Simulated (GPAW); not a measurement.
# GaN (F-43m) in GPAW: a series of runs, part 2 of 4

GPAW 26.7.0.

## (3) Hybrid scf, SCAN0

run.py

```python
import numpy as np
from ase.dft.bandgap import bandgap
from ase.io import write
from ase.spacegroup import crystal
from gpaw import GPAW, PW
from gpaw.xc import parametrizedxc

class ScaledMGGA(parametrizedxc.ParametrizedKernel):
    """Weighted sum of Libxc meta-GGA parts, named like '0.75_MGGA_X_..+1.0_MGGA_C_..'."""
    def __init__(self, name):
        super().__init__(name)
        self.type = 'MGGA'

    def calculate(self, e_g, n_sg, dedn_sg, sigma_xg, dedsigma_xg, tau_sg, dedtau_sg):
        e_g[:] = dedsigma_xg[:] = dedtau_sg[:] = 0.0
        for kernel, c in zip(self.kernels, self.coefs):
            e, v, s, t = [np.zeros_like(x) for x in [e_g, dedn_sg, dedsigma_xg, dedtau_sg]]
            kernel.calculate(e, n_sg, v, sigma_xg, s, tau_sg, t)
            e_g += c * e
            dedn_sg += c * v
            dedsigma_xg += c * s
            dedtau_sg += c * t

parametrizedxc.ParametrizedKernel = ScaledMGGA

# Ga 4a
# N 4d
atoms = crystal(['Ga', 'N'],
                basis=[[0.0, 0.0, 0.0],
                       [0.25, 0.25, 0.75]],
                spacegroup=216, setting=1,  # F-43m
                cellpar=[4.50700122, 4.50700122, 4.50700122, 90.0, 90.0, 90.0],
                primitive_cell=True)

calc = GPAW(mode=PW(650),
            xc={'name': '0.750_MGGA_X_SCAN+1.0_MGGA_C_SCAN', 'fraction': 0.25, 'omega': 0.0, 'backend': 'pw'},
            kpts={'size': (5, 5, 5), 'gamma': True},
            occupations={'name': 'fermi-dirac', 'width': 0.001},
            nbands=11,
            convergence={'density': 0.0001},
            maxiter=40,
            txt='gpaw.txt')
atoms.calc = calc
energy = atoms.get_potential_energy()
calc.write('gs.gpw')
write('result.traj', atoms)
print(f'Energy: {energy:.6f} eV')
print('Fermi level:', round(calc.get_fermi_level(), 4), 'eV')
print(f'Gap: {bandgap(calc)[0]:.4f} eV, direct: {bandgap(calc, direct=True)[0]:.4f} eV')
```

Potentials or basis: GPAW PAW data sets (gpaw-data 1.2.1), pw.

Started as:

```console
$ OMP_NUM_THREADS=1 python run.py
```

gpaw.txt:

```text
__  _  _
 | _ |_)|_||  |
 |__||  | ||/\| - 26.7.0

Input parameters:
  mode=PW(ecut=650.0),
  convergence={'density': 0.0001},
  kpts=MonkhorstPack(size=(5, 5, 5), gamma=True),
  maxiter=40,
  nbands=11,
  occupations=Occupations(name='fermi-dirac', width=0.001),
  xc=XC(name='0.750_MGGA_X_SCAN+1.0_MGGA_C_SCAN', fraction=0.25, omega=0.0, backend='pw')

Diagonalizing LCAO Hamiltonian
Converting LCAO to pw mode

                  N

       Ga

Atoms  # Å, Bohr magnetons
|   | symbol |        x |        y |        z |    initial magnetic moments |
|---|--------|----------|----------|----------|-----------------------------|
| 0 |     Ga | 0.000000 | 0.000000 | 0.000000 | ( 0.0000,  0.0000,  0.0000) |
| 1 |      N | 3.380251 | 3.380251 | 3.380251 | ( 0.0000,  0.0000,  0.0000) |

Unit cell  # Å
| periodic |        x |        y |        z |  lengths |    angles |
|----------|----------|----------|----------|----------|-----------|
|      yes | 0.000000 | 2.253501 | 2.253501 | 3.186931 | 60.000000 |
|      yes | 2.253501 | 0.000000 | 2.253501 | 3.186931 | 60.000000 |
|      yes | 2.253501 | 2.253501 | 0.000000 | 3.186931 | 60.000000 |

Number of symmetries: 24
Symmetry operations  # r_c * U_cc + t_c -> r_c
|    | kind |            matrix            |
|----|------|------------------------------|
|  0 |  E   |  1, 0, 0,  0, 1, 0,  0, 0, 1 |
|  1 |  σ   |  1, 0, 0,  0, 0, 1,  0, 1, 0 |
|  2 |  σ   |  1, 0,-1,  0, 1,-1,  0, 0,-1 |
|  3 |  C3  |  1, 0,-1,  0, 0,-1,  0, 1,-1 |
|  4 |  C3  |  1,-1, 0,  0,-1, 1,  0,-1, 0 |
|  5 |  σ   |  1,-1, 0,  0,-1, 0,  0,-1, 1 |
|  6 |  σ   |  0, 1, 0,  1, 0, 0,  0, 0, 1 |
|  7 |  C3  |  0, 1, 0,  0, 0, 1,  1, 0, 0 |
|  8 |  C2  |  0, 1,-1,  1, 0,-1,  0, 0,-1 |
|  9 |  S4  |  0, 1,-1,  0, 0,-1,  1, 0,-1 |
| 10 |  C3  |  0, 0, 1,  1, 0, 0,  0, 1, 0 |
| 11 |  σ   |  0, 0, 1,  0, 1, 0,  1, 0, 0 |
| 12 |  S4  |  0, 0,-1,  1, 0,-1,  0, 1,-1 |
| 13 |  C3  |  0, 0,-1,  0, 1,-1,  1, 0,-1 |
| 14 |  S4  |  0,-1, 1,  1,-1, 0,  0,-1, 0 |
| 15 |  C2  |  0,-1, 1,  0,-1, 0,  1,-1, 0 |
| 16 |  C3  |  0,-1, 0,  1,-1, 0,  0,-1, 1 |
| 17 |  S4  |  0,-1, 0,  0,-1, 1,  1,-1, 0 |
| 18 |  S4  | -1, 1, 0, -1, 0, 1, -1, 0, 0 |
| 19 |  C3  | -1, 1, 0, -1, 0, 0, -1, 0, 1 |
| 20 |  C3  | -1, 0, 1, -1, 1, 0, -1, 0, 0 |
| 21 |  S4  | -1, 0, 1, -1, 0, 0, -1, 1, 0 |
| 22 |  σ   | -1, 0, 0, -1, 1, 0, -1, 0, 1 |
| 23 |  C2  | -1, 0, 0, -1, 0, 1, -1, 1, 0 |

BZ-sampling:
  Number of BZ points: 125
  Number of IBZ points: 10

  Monkhorst-Pack size: [5, 5, 5]
  Monkhorst-Pack shift: [0, 0, 0]

K-points  # in reciprocal-cell coordinates
|   |                                coordinates |     weight |
|---|--------------------------------------------|------------|
| 0 | (  0.00000000,   0.00000000,   0.00000000) | 0.00800000 |
| 1 | (  0.20000000,   0.20000000,   0.00000000) | 0.04800000 |
| 2 | (  0.20000000,   0.20000000,   0.20000000) | 0.06400000 |
| 3 | (  0.40000000,   0.20000000,  -0.20000000) | 0.19200000 |
| 4 | (  0.40000000,   0.20000000,   0.20000000) | 0.09600000 |
| 5 | (  0.40000000,   0.40000000,  -0.40000000) | 0.19200000 |
| 6 | (  0.40000000,   0.40000000,  -0.20000000) | 0.09600000 |
| 7 | (  0.40000000,   0.40000000,   0.00000000) | 0.04800000 |
| 8 | (  0.40000000,   0.40000000,   0.20000000) | 0.19200000 |
| 9 | (  0.40000000,   0.40000000,   0.40000000) | 0.06400000 |

Plane wave coefficients: 875
Cutoff: 650.0 eV

Spin-components: 1 (collinear spins)
Bands:           11
Projectors:      10
Spin-degeneracy: 2
Datatype:        complex128

Density:
  Valence electrons: 8.0
  Components: 1
  Grid points: [20 20 20]
  Charge: 0.0  # |e|

Potential:
  Grid points: [20 20 20]

species:
  Ga:
    name:    Gallium
    Z:       31.0
    valence: 3
    core:    28
    charge:  0.0  # [|e|]
    compensation charges:
      type: gauss
      rc: 0.37  # [Å]
      lmax: 2
    cutoffs:
      filter: 2.06  # [Å]
      core: 4.17  # [Å]
    projectors
    | kind |    occ | energy [eV] | rcut [Å] |
    |------|--------|-------------|----------|
    |   4s |  2.000 |      -8.945 |    1.164 |
    |   4p |  1.000 |      -2.580 |    1.164 |
    |    s |        |      18.266 |    1.164 |
    |    p |        |      24.631 |    1.164 |
    |    d |        |       0.000 |    1.164 |

    Using partial waves for Ga as LCAO basis

  N:
    name:    Nitrogen
    Z:       7.0
    valence: 5
    core:    2
    charge:  0.0  # [|e|]
    compensation charges:
      type: gauss
      rc: 0.18  # [Å]
      lmax: 2
    cutoffs:
      filter: 1.11  # [Å]
      core: 0.96  # [Å]
    projectors
    | kind |    occ | energy [eV] | rcut [Å] |
    |------|--------|-------------|----------|
    |   2s |  2.000 |     -18.583 |    0.603 |
    |   2p |  3.000 |      -7.089 |    0.529 |
    |    s |        |       8.629 |    0.603 |
    |    p |        |      20.123 |    0.529 |
    |    d |        |       0.000 |    0.577 |

    Using partial waves for N as LCAO basis

Reference energy: -54366.393033  # eV

eigensolver:
  PPCG
  Converge bands: occupied
  niter=2

density mixing:
  MSR1-Mixer
  Pratt-step length: 0.05
  Maximum mixing coefficient: 0.75
  Old densities: 10
  SVD Regularization: 0.005
  Good broyden scale: 1.0
  Trust region scale: 1.0
  Backstep threshold: 4.0
  History deletion threshold: 6.0
  Fourier metric: weight=20.0, sigma=0.015

occupation numbers:
  Fermi-Dirac:
    width: 0.0010  # eV

poisson solver:
  ecut: 5200.0  # eV

xc functional:
  name: 0.750_MGGA_X_SCAN+1.0_MGGA_C_SCAN with 2 nearest neighbor stencil

convergence criteria:
- Maximum integral of absolute [dens]ity change: 0.0001 electrons / valence electron
- Maximum [total energy] change in last 3 cyles: 0.0005 eV / valence electron
- Maximum integral of absolute [eigenst]ate change: 4e-08 eV^2 / valence electron
maximum number of iterations: 40

IBZ(<points: 10, symmetries: 24>)
Occupied bands: 4
SCF iterations
|iter     | |      energy | eigst |  dens |
|---------|-|-------------|-------|-------|
|iter:   1| | -566.776480 | -0.28 |       |
|iter:   2| |  -22.684246 | -0.43 | -0.45 |
|iter:   3| |  -22.955798 | -1.03 | -0.59 |
|iter:   4| |  -22.686163 | -0.99 | -0.77 |
|iter:   5| |  -22.850872 | -1.33 | -1.19 |
|iter:   6| |  -22.818506 | -2.87 | -1.36 |
|iter:   7| |  -22.778229 | -1.86 | -1.50 |
|iter:   8| |  -22.783572 | -4.26 | -1.99 |
|iter:   9| |  -22.786680 | -3.11 | -2.24 |
|iter:  10| |  -22.782487 | -3.41 | -2.00 |
|iter:  11| |  -22.782593 | -3.73 | -2.51 |
|iter:  12| |  -22.782702c| -5.83 | -3.16 |
|iter:  13| |  -22.782684c| -5.23 | -3.18 |
|iter:  14| |  -22.782684c| -7.60c| -3.83 |
|iter:  15| |  -22.782684c| -6.58 | -3.89 |
|iter:  16| |  -22.782684c| -9.13c| -4.44c|

Converged in 16 steps
Energy contributions relative to reference atoms: (reference = -54366.393033)

Energy contributions:
  Kinetic:          27.128106
  Coulomb:         -22.815013
  Zero:              0.014127
  External:          0.000000
  Xc:              523.639025
  Entropy:          -0.000000
  Spinorbit:         0.000000
  Hybrid_Xc_Cc:      -525.996878
  Hybrid_Xc_Vc:        -4.237032
  Hybrid_Xc_Vv:       -20.515019
  ----------------------------
  Free energy:     -22.782684
  Extrapolated:    -22.782684

dipole moment: (-10.147551, -10.147551, -10.147551)  # |e|*Ang

Fermi level: 5.572
Eigenvalues  # (at kpt = [0.000, 0.000, 0.000])
| band index |      eig [eV] | occ [0-2] |
|------------|---------------|-----------|
|          0 |       -12.962 |     2.000 |
|          1 |         4.992 |     2.000 |
|          2 |         4.995 |     2.000 |
|          3 |         4.995 |     2.000 |
|          4 |         9.033 |     0.000 |
|          5 |        18.087 |     0.000 |
|          6 |        18.087 |     0.000 |
|          7 |        18.088 |     0.000 |
|          8 |        25.715 |     0.000 |
|          9 |        25.791 |     0.000 |
|         10 |        25.798 |     0.000 |

Gap: 4.038 eV
Transition (v -> c):
  (s=0, k=0, n=3, [0.00, 0.00, 0.00]) -> (s=0, k=0, n=4, [0.00, 0.00, 0.00])
No difference between direct/indirect transitions
# Writing to gs.gpw (mode='')
```

Run time: 25 min. Hardware: 1 thread of Arm Neoverse V1, shared host; peak memory 0.31 GiB.

Results:

```
Free energy            : -22.7827 eV
Band gap on the k mesh : 4.04 eV, direct
```

Levels at points of the mesh, in eV from the valence-band top:
```csv
k point,band 1,band 2,band 3,band 4,band 5,band 6,band 7
"(0.00, 0.00, 0.00)",-17.96,0.00,0.00,0.00,4.04,13.09,13.09
```

Caveat: the k mesh is coarse (spacing up to 0.48 Å⁻¹), so the values aren't converged, least of all with exact exchange; the scaled meta-GGA exchange is a class typed in the script; the PAW data sets were made with another functional, which shifts forces and pressure a little.

## (4) Equation of state, revPBE

run.py

```python
from ase.eos import EquationOfState
from ase.io import Trajectory, read
from ase.units import GPa
from gpaw import GPAW, PW

atoms = read('POSCAR')

traj = Trajectory('eos.traj', 'w')
volumes, energies = [], []
for x in [0.94, 0.96, 0.98, 1.0, 1.02, 1.04, 1.06]:
    a = atoms.copy()
    a.set_cell(atoms.cell * x**(1 / 3), scale_atoms=True)
    calc = GPAW(mode=PW(800),
                xc='revPBE',
                kpts={'size': (10, 10, 10), 'gamma': True},
                occupations={'name': 'fermi-dirac', 'width': 0.05},
                nbands=11,
                convergence={'density': 1e-05, 'energy': 1e-05},
                maxiter=150,
                txt=f'eos-{x:.2f}.txt')
    a.calc = calc
    energies.append(a.get_potential_energy(force_consistent=True))
    volumes.append(a.get_volume())
    p = -a.get_stress()[:3].mean() / GPa
    calc.write(f'eos-{x:.2f}.gpw')
    traj.write(a)
    print(f'{x:.2f} {volumes[-1]:10.4f} A^3 {energies[-1]:14.6f} eV {p:9.3f} GPa', flush=True)

v0, e0, B = EquationOfState(volumes, energies, eos='birchmurnaghan').fit()
print(f'V0 = {v0:.4f} A^3, E0 = {e0:.6f} eV, B0 = {B / GPa:.2f} GPa')
```

POSCAR

```
GaN
1.0
    0.0000000000      2.2535006075      2.2535006075
    2.2535006075      0.0000000000      2.2535006075
    2.2535006075      2.2535006075      0.0000000000
Ga N
1 1
Direct
    0.0000000000      0.0000000000      0.0000000000
    0.2500000000      0.2500000000      0.2500000000
```

Potentials or basis: the program's PAW data sets (release 1.2.1) made for this functional, pw.

Started as:

```console
$ OMP_NUM_THREADS=1 python run.py
```

The program printed:

```text
__  _  _
 | _ |_)|_||  |
 |__||  | ||/\| - 26.7.0

Input parameters:
  mode=PW(ecut=800.0),
  convergence={'density': 1e-05, 'energy': 1e-05},
  kpts=MonkhorstPack(size=(10, 10, 10), gamma=True),
  maxiter=150,
  nbands=11,
  occupations=Occupations(name='fermi-dirac', width=0.05),
  xc=XC(name='revPBE')

Diagonalizing LCAO Hamiltonian
Converting LCAO to pw mode

           N
       Ga

Atoms  # Å, Bohr magnetons
|   | symbol |        x |        y |        z |    initial magnetic moments |
|---|--------|----------|----------|----------|-----------------------------|
| 0 |     Ga | 0.000000 | 0.000000 | 0.000000 | ( 0.0000,  0.0000,  0.0000) |
| 1 |      N | 1.103749 | 1.103749 | 1.103749 | ( 0.0000,  0.0000,  0.0000) |

Unit cell  # Å
| periodic |        x |        y |        z |  lengths |    angles |
|----------|----------|----------|----------|----------|-----------|
|      yes | 0.000000 | 2.207498 | 2.207498 | 3.121873 | 60.000000 |
|      yes | 2.207498 | 0.000000 | 2.207498 | 3.121873 | 60.000000 |
|      yes | 2.207498 | 2.207498 | 0.000000 | 3.121873 | 60.000000 |

Number of symmetries: 24
Symmetry operations  # r_c * U_cc + t_c -> r_c
|    | kind |            matrix            |
|----|------|------------------------------|
|  0 |  E   |  1, 0, 0,  0, 1, 0,  0, 0, 1 |
|  1 |  σ   |  1, 0, 0,  0, 0, 1,  0, 1, 0 |
|  2 |  σ   |  1, 0,-1,  0, 1,-1,  0, 0,-1 |
|  3 |  C3  |  1, 0,-1,  0, 0,-1,  0, 1,-1 |
|  4 |  C3  |  1,-1, 0,  0,-1, 1,  0,-1, 0 |
|  5 |  σ   |  1,-1, 0,  0,-1, 0,  0,-1, 1 |
|  6 |  σ   |  0, 1, 0,  1, 0, 0,  0, 0, 1 |
|  7 |  C3  |  0, 1, 0,  0, 0, 1,  1, 0, 0 |
|  8 |  C2  |  0, 1,-1,  1, 0,-1,  0, 0,-1 |
|  9 |  S4  |  0, 1,-1,  0, 0,-1,  1, 0,-1 |
| 10 |  C3  |  0, 0, 1,  1, 0, 0,  0, 1, 0 |
| 11 |  σ   |  0, 0, 1,  0, 1, 0,  1, 0, 0 |
| 12 |  S4  |  0, 0,-1,  1, 0,-1,  0, 1,-1 |
| 13 |  C3  |  0, 0,-1,  0, 1,-1,  1, 0,-1 |
| 14 |  S4  |  0,-1, 1,  1,-1, 0,  0,-1, 0 |
| 15 |  C2  |  0,-1, 1,  0,-1, 0,  1,-1, 0 |
| 16 |  C3  |  0,-1, 0,  1,-1, 0,  0,-1, 1 |
| 17 |  S4  |  0,-1, 0,  0,-1, 1,  1,-1, 0 |
| 18 |  S4  | -1, 1, 0, -1, 0, 1, -1, 0, 0 |
| 19 |  C3  | -1, 1, 0, -1, 0, 0, -1, 0, 1 |
| 20 |  C3  | -1, 0, 1, -1, 1, 0, -1, 0, 0 |
| 21 |  S4  | -1, 0, 1, -1, 0, 0, -1, 1, 0 |
| 22 |  σ   | -1, 0, 0, -1, 1, 0, -1, 0, 1 |
| 23 |  C2  | -1, 0, 0, -1, 0, 1, -1, 1, 0 |

BZ-sampling:
  Number of BZ points: 1000
  Number of IBZ points: 47

  Monkhorst-Pack size: [10, 10, 10]
  Monkhorst-Pack shift: [0.05, 0.05, 0.05]

K-points  # in reciprocal-cell coordinates
|     |                                coordinates |     weight |
|-----|--------------------------------------------|------------|
|   0 | (  0.00000000,   0.00000000,   0.00000000) | 0.00100000 |
|   1 | (  0.10000000,   0.10000000,   0.00000000) | 0.00600000 |
|   2 | (  0.10000000,   0.10000000,   0.10000000) | 0.00800000 |
|   3 | (  0.20000000,   0.10000000,   0.10000000) | 0.01200000 |
|   4 | (  0.20000000,   0.20000000,   0.00000000) | 0.00600000 |
|   5 | (  0.20000000,   0.20000000,   0.10000000) | 0.02400000 |
|   6 | (  0.20000000,   0.20000000,   0.20000000) | 0.00800000 |
|   7 | (  0.30000000,   0.20000000,   0.10000000) | 0.02400000 |
|   8 | (  0.30000000,   0.20000000,   0.20000000) | 0.02400000 |
|   9 | (  0.30000000,   0.30000000,   0.00000000) | 0.00600000 |
| ... |                                            |            |
|  46 | (  0.50000000,   0.50000000,   0.50000000) | 0.00400000 |

Plane wave coefficients: 1117
Cutoff: 800.0 eV

Spin-components: 1 (collinear spins)
Bands:           11
Projectors:      10
Spin-degeneracy: 2
Datatype:        complex128

Density:
  Valence electrons: 8.0
  Components: 1
  Grid points: [21 21 21]
  Charge: 0.0  # |e|

Potential:
  Grid points: [21 21 21]

species:
  Ga:
    name:    Gallium
    Z:       31.0
    valence: 3
    core:    28
    charge:  0.0  # [|e|]
    compensation charges:
      type: gauss
      rc: 0.37  # [Å]
      lmax: 2
    cutoffs:
      filter: 2.06  # [Å]
      core: 4.17  # [Å]
    projectors
    | kind |    occ | energy [eV] | rcut [Å] |
    |------|--------|-------------|----------|
    |   4s |  2.000 |      -8.879 |    1.164 |
    |   4p |  1.000 |      -2.530 |    1.164 |
    |    s |        |      18.332 |    1.164 |
    |    p |        |      24.682 |    1.164 |
    |    d |        |       0.000 |    1.164 |

    Using partial waves for Ga as LCAO basis

  N:
    name:    Nitrogen
    Z:       7.0
    valence: 5
    core:    2
    charge:  0.0  # [|e|]
    compensation charges:
      type: gauss
      rc: 0.18  # [Å]
      lmax: 2
    cutoffs:
      filter: 1.11  # [Å]
      core: 0.96  # [Å]
    projectors
    | kind |    occ | energy [eV] | rcut [Å] |
    |------|--------|-------------|----------|
    |   2s |  2.000 |     -18.619 |    0.603 |
    |   2p |  3.000 |      -7.035 |    0.529 |
    |    s |        |       8.592 |    0.603 |
    |    p |        |      20.177 |    0.529 |
    |    d |        |       0.000 |    0.577 |

    Using partial waves for N as LCAO basis

Reference energy: -54372.123966  # eV

eigensolver:
  PPCG
  Converge bands: occupied
  niter=2

density mixing:
  MSR1-Mixer
  Pratt-step length: 0.05
  Maximum mixing coefficient: 0.75
  Old densities: 10
  SVD Regularization: 0.005
  Good broyden scale: 1.0
  Trust region scale: 1.0
  Backstep threshold: 4.0
  History deletion threshold: 6.0
  Fourier metric: weight=20.0, sigma=0.015

occupation numbers:
  Fermi-Dirac:
    width: 0.0500  # eV

poisson solver:
  ecut: 6400.0  # eV

xc functional:
  name: revPBE with 2 nearest neighbor stencil

convergence criteria:
- Maximum integral of absolute [dens]ity change: 1e-05 electrons / valence electron
- Maximum [total energy] change in last 3 cyles: 1e-05 eV / valence electron
- Maximum integral of absolute [eigenst]ate change: 4e-08 eV^2 / valence electron
maximum number of iterations: 150

SCF iterations
|iter     | |      energy | eigst |  dens |
|---------|-|-------------|-------|-------|
|iter:   1| |  -13.041683 | -0.14 |       |
|iter:   2| |  -12.541413 | -2.01 | -0.56 |
|iter:   3| |  -11.148705 | -0.64 | -0.62 |
|iter:   4| |  -11.153664 | -3.08 | -1.30 |
|iter:   5| |  -11.157495 | -3.34 | -1.57 |
|iter:   6| |  -11.157536 | -5.41 | -2.83 |
|iter:   7| |  -11.157554c| -6.04 | -3.15 |
|iter:   8| |  -11.157554c| -8.04c| -4.29 |
|iter:   9| |  -11.157554c| -7.64c| -4.74 |
|iter:  10| |  -11.157554c| -8.80c| -5.70c|

Converged in 10 steps
Energy contributions relative to reference atoms: (reference = -54372.123966)

Energy contributions:
  Kinetic:          45.637970
  Coulomb:         -39.616327
  Zero:              0.156285
  External:          0.000000
  Xc:              -17.335482
  Entropy:          -0.000000
  Spinorbit:         0.000000
  ----------------------------
  Free energy:     -11.157554
  Extrapolated:    -11.157554

dipole moment: (-12.331248, -12.331248, -12.331248)  # |e|*Ang

Fermi level: 8.246
Eigenvalues  # (at kpt = [0.000, 0.000, 0.000])
| band index |      eig [eV] | occ [0-2] |
|------------|---------------|-----------|
|          0 |        -9.169 |     2.000 |
|          1 |         7.255 |     2.000 |
|          2 |         7.255 |     2.000 |
|          3 |         7.255 |     2.000 |
|          4 |         9.518 |     0.000 |
|          5 |        18.130 |     0.000 |
|          6 |        18.130 |     0.000 |
|          7 |        18.130 |     0.000 |
|          8 |        25.920 |     0.000 |
|          9 |        26.121 |     0.000 |
|         10 |        26.135 |     0.000 |

Gap: 2.263 eV
Transition (v -> c):
  (s=0, k=0, n=3, [0.00, 0.00, 0.00]) -> (s=0, k=0, n=4, [0.00, 0.00, 0.00])
No difference between direct/indirect transitions

Stress tensor  # eV/Ang^3
|         x |         y |         z |
|-----------|-----------|-----------|
| -0.206416 |  0.000000 | -0.000000 |
|  0.000000 | -0.206416 | -0.000000 |
| -0.000000 | -0.000000 | -0.206416 |

# Writing to eos-0.94.gpw (mode='')
```

Wall time 79 s (1 thread of Arm Neoverse V2, shared host); peak memory 0.22 GiB.

Results:

* Equilibrium volume: 12.37 Å³/atom (rough: see the caveat)
* Bulk modulus: 173 GPa (rough)

Energy against volume, from the lowest point:
```tsv
volume (Å³/atom)	energy (meV/atom)
10.757	146.26
10.986	102.70
11.215	68.01
11.444	41.14
11.673	21.28
11.902	7.75
12.131	0.00
```

Caveat: the data sets keep Ga 3d, Li 1s and Be 1s frozen, and some such compounds lay over 1.5 % in volume off other programs; the minimum lies near or beyond the end of the volumes run.

(Part 2 of 4 ends here.)
